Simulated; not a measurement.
# GaSb (P1): convergence with k mesh

Aim: find how far k mesh must go before the results for GaSb settle, at PBE. This setting moves, with any that are tied to it; all else stays.

Everything below comes from runs of the program. Logs are shortened: lines on timing, memory, paths and dates and some standing lists are left out, and cuts for length are marked.

## (1) The cell of the first run

The typed cell holds 2 atoms: a = 4.206 Å, b = 4.206 Å, c = 4.206 Å, α = 98.22°, β = 98.22°, γ = 135.56°.

The cell comes from a database or a generator and needn't be the stable form of this composition.

The cell isn't the ideal one: atoms moved at random, drawn with an rms of 0.05 Å.

## (2) With k mesh 3 × 3 × 2

input.yaml

```yaml
crystal:
  lattice:
    - [-2.753434, 2.753434, 1.590707]
    - [2.753434, -2.753434, 1.590707]
    - [2.753434, 2.753434, -1.590707]
  atoms:
    - { symbol: Sb, position: [-0.00295, -0.003432, 0.004475] }
    - { symbol: Ga, position: [0.752286, 0.246414, 0.489785] }
hamiltonian:
  xc: pbe
  pseudopotentials: { kind: paw }
kpoints:
  mp_grid: { grid: [3, 3, 2] }
scf:
  occupations: { method: methfessel_paxton, width: 0.05 }
output:
  forces: true
  stress: true
  eigenvalues: true
```

Potentials or basis: built-in PAW.

The run is started by

```bash
> dft run input.yaml --threads 2 --pin off --max-ram 5632MiB --backend cpu --events-out ev --progress --plain --runs-dir out
```

Wall time 0.89 s (2 threads of Intel Xeon Platinum 8259CL at 2.50GHz (Skylake/Cascade Lake), shared host); peak memory 0.37 GiB.

Results:

```yaml
Free_energy: -10267.4677 eV
Pressure: -0.3 GPa
Largest_force: 0.184 eV/Å
Band_gap_on_the_k_mesh: none (metal or under the smearing width)
```

## (3) With k mesh 4 × 4 × 3

input.yaml: that of step 2 with these lines changed.

```diff
@@ -12,3 +12,3 @@
 kpoints:
-  mp_grid: { grid: [3, 3, 2] }
+  mp_grid: { grid: [4, 4, 3] }
 scf:
```

Potentials or basis: built-in PAW.

The run is started by

```bash
> dft run input.yaml --threads 2 --pin off --max-ram 5632MiB --backend cpu --events-out ev --progress --plain --runs-dir out
```

Wall time 1.5 s (2 threads of Intel Xeon Platinum 8259CL at 2.50GHz (Skylake/Cascade Lake), shared host); peak memory 0.39 GiB.

Results:

```yaml
Free_energy: -10267.3926 eV
Pressure: -0.5 GPa
Largest_force: 0.198 eV/Å
Band_gap_on_the_k_mesh: none (metal or under the smearing width)
```

## (4) With k mesh 5 × 5 × 3

input.yaml: that of step 3 with these lines changed.

```diff
@@ -12,3 +12,3 @@
 kpoints:
-  mp_grid: { grid: [4, 4, 3] }
+  mp_grid: { grid: [5, 5, 3] }
 scf:
```

The run is started by

```bash
> dft run input.yaml --threads 2 --pin off --max-ram 5632MiB --backend cpu --events-out ev --progress --plain --runs-dir out
```

Run time: 1.8 s. Hardware: 2 threads of Intel Xeon Platinum 8259CL at 2.50GHz (Skylake/Cascade Lake), shared host; peak memory 0.41 GiB.

What came out:

```yaml
Free_energy: -10267.2932 eV
Pressure: 0.3 GPa
Largest_force: 0.191 eV/Å
Band_gap_on_the_k_mesh: none (metal or under the smearing width)
```

## (5) With k mesh 6 × 6 × 4

input.yaml: that of step 4 with these lines changed.

```diff
@@ -12,3 +12,3 @@
 kpoints:
-  mp_grid: { grid: [5, 5, 3] }
+  mp_grid: { grid: [6, 6, 4] }
 scf:
```

The run is started by

```bash
> dft run input.yaml --threads 2 --pin off --max-ram 5632MiB --backend cpu --events-out ev --progress --plain --runs-dir out
```

Wall time 3.1 s (2 threads of Intel Xeon Platinum 8259CL at 2.50GHz (Skylake/Cascade Lake), shared host); peak memory 0.44 GiB.

Results:

| Quantity | Value |
| --- | --- |
| Free energy | -10267.4310 eV |
| Pressure | 0.4 GPa |
| Largest force | 0.248 eV/Å |
| Band gap on the k mesh | none (metal or under the smearing width) |

## (6) With k mesh 7 × 7 × 5

input.yaml: that of step 5 with these lines changed.

```diff
@@ -12,3 +12,3 @@
 kpoints:
-  mp_grid: { grid: [6, 6, 4] }
+  mp_grid: { grid: [7, 7, 5] }
 scf:
```

Potentials or basis: built-in PAW.

The run is started by

```bash
> dft run input.yaml --threads 2 --pin off --max-ram 5632MiB --backend cpu --events-out ev --progress --plain --runs-dir out
```

Wall time 5.3 s (2 threads of Intel Xeon Platinum 8259CL at 2.50GHz (Skylake/Cascade Lake), shared host); peak memory 0.48 GiB.

Results (log left out):

| Property | Result |
| --- | --- |
| Free energy | -10267.4763 eV |
| Pressure | 0.3 GPa |
| Largest force | 0.200 eV/Å |
| Band gap on the k mesh | none (metal or under the smearing width) |

## (7) With k mesh 9 × 9 × 6

input.yaml: that of step 6 with these lines changed.

```diff
@@ -12,3 +12,3 @@
 kpoints:
-  mp_grid: { grid: [7, 7, 5] }
+  mp_grid: { grid: [9, 9, 6] }
 scf:
```

The run is started by

```bash
> dft run input.yaml --threads 2 --pin off --max-ram 5632MiB --backend cpu --events-out ev --progress --plain --runs-dir out
```

It took 10 s on 2 threads of Intel Xeon Platinum 8259CL at 2.50GHz (Skylake/Cascade Lake), shared host; peak memory 0.54 GiB.

It converged, with:

```yaml
Free_energy: -10267.4449 eV
Pressure: 0.1 GPa
Largest_force: 0.195 eV/Å
Band_gap_on_the_k_mesh: none (metal or under the smearing width)
```

## (8) With k mesh 11 × 11 × 8

input.yaml: that of step 7 with these lines changed.

```diff
@@ -12,3 +12,3 @@
 kpoints:
-  mp_grid: { grid: [9, 9, 6] }
+  mp_grid: { grid: [11, 11, 8] }
 scf:
```

The run is started by

```bash
> dft run input.yaml --threads 2 --pin off --max-ram 5632MiB --backend cpu --events-out ev --progress --plain --runs-dir out
```

Run time: 19 s. Hardware: 2 threads of Intel Xeon Platinum 8259CL at 2.50GHz (Skylake/Cascade Lake), shared host; peak memory 0.76 GiB.

Results (log left out):

| Quantity | Value |
| --- | --- |
| Free energy | -10267.4371 eV |
| Pressure | 0.3 GPa |
| Largest force | 0.208 eV/Å |
| Band gap on the k mesh | none (metal or under the smearing width) |

## (9) With k mesh 13 × 13 × 9

input.yaml: that of step 8 with these lines changed.

```diff
@@ -12,3 +12,3 @@
 kpoints:
-  mp_grid: { grid: [11, 11, 8] }
+  mp_grid: { grid: [13, 13, 9] }
 scf:
```

Potentials or basis: built-in PAW.

The run is started by

```bash
> dft run input.yaml --threads 2 --pin off --max-ram 5632MiB --backend cpu --events-out ev --progress --plain --runs-dir out
```

It took 31 s on 2 threads of Intel Xeon Platinum 8259CL at 2.50GHz (Skylake/Cascade Lake), shared host; peak memory 0.96 GiB.

Results (log left out):

* Free energy: -10267.4416 eV
* Pressure: 0.3 GPa
* Largest force: 0.205 eV/Å
* Band gap on the k mesh: none (metal or under the smearing width)

## (10) With k mesh 16 × 16 × 11

input.yaml: that of step 9 with these lines changed.

```diff
@@ -12,3 +12,3 @@
 kpoints:
-  mp_grid: { grid: [13, 13, 9] }
+  mp_grid: { grid: [16, 16, 11] }
 scf:
```

Potentials or basis: built-in PAW.

The run is started by

```bash
> dft run input.yaml --threads 2 --pin off --max-ram 5632MiB --backend cpu --events-out ev --progress --plain --runs-dir out
```

Log:

```text
Warning: RAYON_NUM_THREADS=2 ignored (pool sized by the plan → 2); use --threads N
Engine: dft, x86_64-unknown-linux-gnu
Pseudopotentials: kind: paw
Pseudopotential: Sb, paw, valence charge 15, recommended cutoff 420 eV (normal), Sb.paw
Pseudopotential: Ga, paw, valence charge 13, recommended cutoff 420 eV (normal), Ga.paw
Functional definition: PBE
  parameter kappa = 0.804
  parameter beta = 0.06672455060314922
  exchange = pbe_x(kappa = kappa, mu = beta*pi^2/3)
  correlation = pbe_c(beta = beta)
Crystal: 2 atoms, lattice volume = 48.239 Å³
Basis set: ecut = 420 eV, 941 PW (Γ), exchange–correlation on 60×60×60 points (8 copies of the dense FFT grid, shifted against one another)
Bands: 18, of which v1, the nominal top of the filled ones, is band 14 counted from 1 (13 counted from 0)
Symmetry: 1 space group operations
Space group: P1 (ITA 1), of the structure as read, at distance tolerance 3.6e-5 Å
k-points: 1410 of 2816 (time reversal used)
Non-local potential: Sb, projectors of the file, l = 0: 2, l = 1: 2, l = 2: 2, l = 3: 2
Non-local potential: Ga, projectors of the file, l = 0: 2, l = 1: 2, l = 2: 3, l = 3: 1
PAW form: soft (Blöchl's): semilocal exchange-correlation on the pseudo side does not see the compensation charge
PAW one-centre angular grid: Sb, 590 points (default); XC on 64 Gauss nodes
PAW one-centre angular grid: Ga, 590 points (default); XC on 64 Gauss nodes
Initial density: superposition of atomic densities (neutral atoms: chi_scale 0, normalization atom), corrected by the library's trained network
Initial wavefunctions: pseudopotential atomic-orbital guess
Functional: x = pbe(κ = 0.804, μ = 0.2195149727645171), c = pbe(β = 0.06672455060314922)
SCF iter   1: F=—  HF=-10267.441061 eV  |F-HF|=—  |Δ(HF+E_count)|=         —  Δρ=1.58e-3  dr2=1.20e-3  ethr=1.77e-3  ⟨swp⟩=5.9  Hψ=126122  notcnv=0
preconditioner: auto → Kerker (q_TF=auto, 2.492 Å⁻¹)  [metal: Δε(μ)=0.003 eV  Ē_g=14.352 eV  σ=0.050 eV  W_gap=0.05  n_scr=16 (ndim 8)  ℏωp=22.7 eV  f_vac=0.000  D(μ)=1.00/eV (n_scr^D=4)]
SCF iter   2: F=—  HF=-10267.440071 eV  |F-HF|=—  |Δ(HF+E_count)|=   9.90e-4  S|Δr|=    0.00e0  Δρ=1.01e-3  dr2=5.86e-4  ethr=4.29e-6  ⟨swp⟩=2.0  Hψ=51651  notcnv=0
SCF iter   3: F=—  HF=-10267.440075 eV  |F-HF|=—  |Δ(HF+E_count)|=   4.24e-6  S|Δr|=    0.00e0  Δρ=5.28e-4  dr2=7.80e-5  ethr=2.09e-6  ⟨swp⟩=2.0  Hψ=44872  notcnv=0
SCF iter   4: F=—  HF=-10267.440014 eV  |F-HF|=—  |Δ(HF+E_count)|=   6.11e-5  S|Δr|=    0.00e0  Δρ=2.32e-4  dr2=1.48e-5  ethr=2.78e-7  ⟨swp⟩=2.1  Hψ=38732  notcnv=0
SCF iter   5: F=—  HF=-10267.440008 eV  |F-HF|=—  |Δ(HF+E_count)|=   6.32e-6  S|Δr|=    0.00e0  Δρ=1.42e-4  dr2=5.11e-6  ethr=5.28e-8  ⟨swp⟩=2.2  Hψ=41555  notcnv=0
SCF iter   6: F=—  HF=-10267.440005 eV  |F-HF|=—  |Δ(HF+E_count)|=   2.55e-6  S|Δr|=    0.00e0  Δρ=2.16e-5  dr2=1.82e-7  ethr=1.83e-8  ⟨swp⟩=2.0  Hψ=44872  notcnv=0
SCF iter   7: F=-10267.440005 eV  HF=-10267.440005 eV  |F-HF|=2.69e-8  |Δ(HF+E_count)|=   3.30e-8  S|Δr|=    0.00e0  Δρ=1.01e-5  dr2=2.74e-8  ethr=3.57e-10  ⟨swp⟩=5.8  Hψ=110085  notcnv=0
SCF 1 converged in 7 iterations: F = -10267.440005 eV  dr2 = 2.74e-8
SCF converged after 7 iterations
Stability not checked: this state was not tested for a lower state beside it, because cold or Methfessel-Paxton smearing, or corrected tetrahedra, fill the levels in a way that the test cannot read (fill_not_monotonic; see scf.lower_state_search)
Free energy (F): -10267.440005 eV
Harris-Foulkes:  -10267.440005 eV  (|F-HF|=2.69e-8)
Internal energy: -10267.439964 eV  (E = F + TS)
E sigma→0 (E₀):  -10267.439995 eV
Entropy (-TS):   -0.000041 eV (-0.021 meV/atom)
Fermi energy:    9.936835 eV
Step filling:    the computed levels leave a gap of 0.0001 eV = 0.0 smearing widths at the electron count; against every level under it full and every level over it empty, smearing changes F+E_penalty+E_count by -0.046 meV and its σ→0 estimate by -0.036 meV
--- Per-component energies (eV) ---
  E_band       = -198.363394
  E_kinetic    = 321.372953
  E_local      = -3365.156699  (includes V_loc(G=0)·N_el)
  E_nonlocal   = 785.038340
  E_hartree    = 1558.073323
  E_xc         = -207.515156
  E_vxc        = -154.039278  (∫ρ·V_xc dr)
  E_paw        = -6561.829828  (= ΣΔE_a)
  E_vpaw       = -901.735813  (= ΣTr[D̂ρ^β])
  E_aug_tail   = -0.000108  (compensation charges beyond the density's cutoff)
  E_ewald      = -2797.422790
  E_smearing   = -0.000041  (= −TS)
  E_closure    = -0.000000  (closes the sum)
  Σ components = -10267.440005   (vs F -10267.440005, Δ=0.00e0)
--- Forces (eV/Å), atoms counted from 1 ---
  atom   1  Sb    -0.18717371    -0.07229527     0.01883754
  atom   2  Ga     0.18716970     0.07229247    -0.01883792
  max |Σ_I F_I| component: 4.01e-6 eV/Å
--- Stress (GPa, compression-positive) ---
        0.828184       0.018429      -0.362559
        0.018429      -0.147055       0.096977
       -0.362559       0.096977       0.032668
  P = ⅓ Tr σ = 0.2379 GPa (2.379 kbar)
--- Band table (eV; the first three rows and the last of 1410) ---
  k-point 0: bands = ["-19.0847", "-18.9873", "-18.9868", "-18.9748", "-18.9728", "-4.9989", "-4.9119", "-4.9069", "-4.8878", "-4.8867", "-1.9979", "7.0062", "8.0696", "8.1099", "13.3787", "14.9301", "17.0192", "17.1049"]
  k-point 1: bands = ["-19.0847", "-18.9872", "-18.9868", "-18.9750", "-18.9723", "-4.9981", "-4.9137", "-4.9061", "-4.8875", "-4.8863", "-1.9256", "6.1482", "8.1693", "8.7949", "13.7627", "14.7905", "16.3995", "16.6902"]
  k-point 2: bands = ["-19.0846", "-18.9872", "-18.9863", "-18.9754", "-18.9710", "-4.9960", "-4.9184", "-4.9038", "-4.8876", "-4.8845", "-1.7121", "4.8993", "8.4238", "9.6268", "14.3382", "14.7920", "15.5415", "15.8688"]
  k-point 1409: bands = ["-19.0846", "-18.9847", "-18.9841", "-18.9810", "-18.9602", "-4.9937", "-4.9910", "-4.8825", "-4.8807", "-4.8762", "0.5945", "3.8463", "5.0696", "5.2287", "13.3751", "14.9102", "20.1326", "20.2244"]
```

It took 56 s on 2 threads of Intel Xeon Platinum 8259CL at 2.50GHz (Skylake/Cascade Lake), shared host; peak memory 1.5 GiB.

Results:

| Property | Result |
| --- | --- |
| Free energy | -10267.4400 eV |
| Pressure | 0.2 GPa |
| Largest force | 0.202 eV/Å |
| Band gap on the k mesh | none (metal or under the smearing width) |

## (11) The series at a glance

```csv
k mesh,"energy less the tightest run, at zero smearing (meV/atom)",pressure (GPa),largest force (eV/Å),SCF cycles,CPU time (s),peak memory (GiB)
3 × 3 × 2,-13.56,-0.29,0.184,7,1.6,0.37
4 × 4 × 3,23.83,-0.48,0.198,7,2.7,0.39
5 × 5 × 3,73.52,0.28,0.191,6,3.4,0.41
6 × 6 × 4,4.51,0.41,0.248,6,5.9,0.44
7 × 7 × 5,-18.11,0.26,0.200,7,10,0.48
9 × 9 × 6,-2.44,0.13,0.195,7,20,0.54
11 × 11 × 8,1.47,0.29,0.208,7,37,0.76
13 × 13 × 9,-0.79,0.28,0.205,7,61,0.96
16 × 16 × 11,0.00,0.24,0.202,7,110,1.5
```

Against the tightest run, the energy stays within 1 meV/atom from 13 × 13 × 9 on; the pressure stays within 0.1 GPa from 11 × 11 × 8 on; the largest force stays within 0.005 eV/Å from 13 × 13 × 9 on. Meshes of other sizes hit other points, so gaps and Fermi surfaces needn't settle smoothly. The tightest run that finished is the yardstick and may itself not be fully converged.
